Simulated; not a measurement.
OsO2

**What was measured.** A cell as deposited of tetragonal OsO2 (space group P4_2/mnm), temperature not stated, from the Crystallography Open Database (1971, doi:10.1107/S0567740871005466), has a, c = 4.500, 3.184 Å and 10.75 Å³/atom.

Computed with an electronic-structure code (plane waves, PAW, 420 eV cutoff): PBE+U (U_eff = 2 eV on Os 5d), scalar-relativistic, collinear spin, 6×6×8 k-mesh, Gaussian smearing of 0.05 eV; PAW files: the program's generated set soft_2.

```cif
data_structure
_symmetry_space_group_name_H-M 'P 1'
_symmetry_Int_Tables_number 1
_cell_length_a 4.5452
_cell_length_b 4.5452
_cell_length_c 3.2018
_cell_angle_alpha 90.000
_cell_angle_beta 90.000
_cell_angle_gamma 90.000
_cell_volume 66.15
loop_
_atom_site_label
_atom_site_type_symbol
_atom_site_fract_x
_atom_site_fract_y
_atom_site_fract_z
_atom_site_occupancy
Os1 Os 0.00000 0.00000 0.00000 1
Os2 Os 0.50000 0.50000 0.50000 1
O1 O 0.30575 0.30575 0.00000 1
O2 O 0.19425 0.80575 0.50000 1
O3 O 0.69425 0.69425 0.00000 1
O4 O 0.80575 0.19425 0.50000 1
```

The chain of runs began from a cell as deposited in COD, expanded in volume.

Magnetic state: antiferromagnetic, site spin moments Os -0.66, 0.66 μB.

The cell above was scaled in volume, and shape and atoms were relaxed at each volume within its symmetry. Energies are counted from the cell above.

| V (Å³/atom) | ΔE (meV/atom) | P from the stress (GPa) |
| --- | --- | --- |
| 10.418 | 29.37 | 16.32 |
| 10.583 | 15.05 | 11.42 |
| 10.804 | 3.57 | 5.36 |
| 11.024 | 0.00 | -0.02 |
| 11.245 | 3.20 | -4.33 |
| 11.465 | 12.07 | -8.60 |
| 11.796 | 35.78 | -14.30 |
| 12.127 | 70.42 | -19.07 |

Question: Do the energies and the pressures agree? Compare −ΔE/ΔV between neighbouring points (1 meV/Å³ = 0.1602 GPa) with the mean of their pressures.

Answer: 
| interval (Å³/atom) | −ΔE/ΔV (GPa) | mean P (GPa) |
| --- | --- | --- |
| 10.42 to 10.58 | 13.9 | 13.9 |
| 10.58 to 10.80 | 8.3 | 8.4 |
| 10.80 to 11.02 | 2.6 | 2.7 |
| 11.02 to 11.24 | -2.3 | -2.2 |
| 11.24 to 11.47 | -6.4 | -6.5 |
| 11.47 to 11.80 | -11.5 | -11.5 |
| 11.80 to 12.13 | -16.8 | -16.7 |
They differ by 0.15 GPa at most.

Question: What do the two routes give for V0, B0 and B0′?

Answer: A third-order Birch–Murnaghan fit of the energies: V0 = 11.03 Å³/atom, B0 = 247 GPa, B0′ = 4.5. A polynomial of P in ln V, with B = −dP/d ln V at P = 0: V0 = 11.03 Å³/atom, B0 = 246 GPa, B0′ = 5.0. B0′ isn't converged to its last digit.

The largest spin moment goes from 0.55 to 0.88 μB along the curve.

B0·V0 = 247.2 GPa × 11.03 Å³ = 17.03 eV/atom sets the scale: near the minimum ΔE ≈ ½ B0 V0 x², with x = V/V0 − 1, and a pressure of 2.5 GPa squeezes the volume by about 1 %. At the ends of the curve: x = −5.6 % predicts 26.4 meV/atom and the run gives 29.4; x = +9.9 % predicts 83.7 meV/atom and the run gives 70.4. The lopsidedness is anharmonic: atoms resist being pushed together more than being pulled apart.

The site moments grow with the volume, as the open shell mixes less with its neighbours.

**Comparison.** The computed cell (4.545, 3.202 Å, 11.02 Å³/atom) differs from the database's by +2.6 % in volume, about +0.9 % in length. PBE tends to overestimate volumes, and a Hubbard U, which takes the open shell out of the bonding, usually adds to that. Spin–orbit coupling, left out, also moves the volume of such heavy elements' compounds.

With a Hubbard U or exact exchange the result depends on the state in which the open shell ends, and a lower one can't be excluded. The moments change along the equation of state, so B0 holds a magnetic softening and is less sure. These numbers lack spin–orbit coupling. Site moments are of spin, integrated over atomic spheres. The run is a metal.

The stiffness of OsO2 fits a rutile framework of strong, covalent Os–O bonds. Os(IV) has a 5d4 configuration: the four electrons occupy t2g-derived states of π-antibonding character, while the more strongly antibonding eg states stay essentially empty, so the σ bonds keep most of their strength. The extended 5d orbitals also overlap well with O 2p, which gives broad bands and metallic conduction.

The antiferromagnetism is at odds with experiment, where OsO2 is known as a metal with weak, Pauli-like paramagnetism and no established local-moment order. The likely cause is the U term, which favours spin polarisation in a band that is really itinerant. The growth of the moment from 0.55 to 0.88 μB on expansion fits this picture, since weaker overlap narrows the t2g bands and makes exchange splitting easier. The equation of state therefore describes this polarised solution, and is no evidence for magnetic order in the real oxide. Without a nonmagnetic curve at the same U, the moments' share in the excess volume remains open.

Cost: 8 of the runs behind this (inputs of 6 atoms) took 24 to 37 s of wall time each (median 32 s), on 4 threads of Arm Neoverse V2. Launch command: `dft run input.yaml --threads 4 --pin off --max-ram 7168MiB --backend cpu --events-out ev --progress --plain --runs-dir out`. The hosts were shared, and the program was a development build.
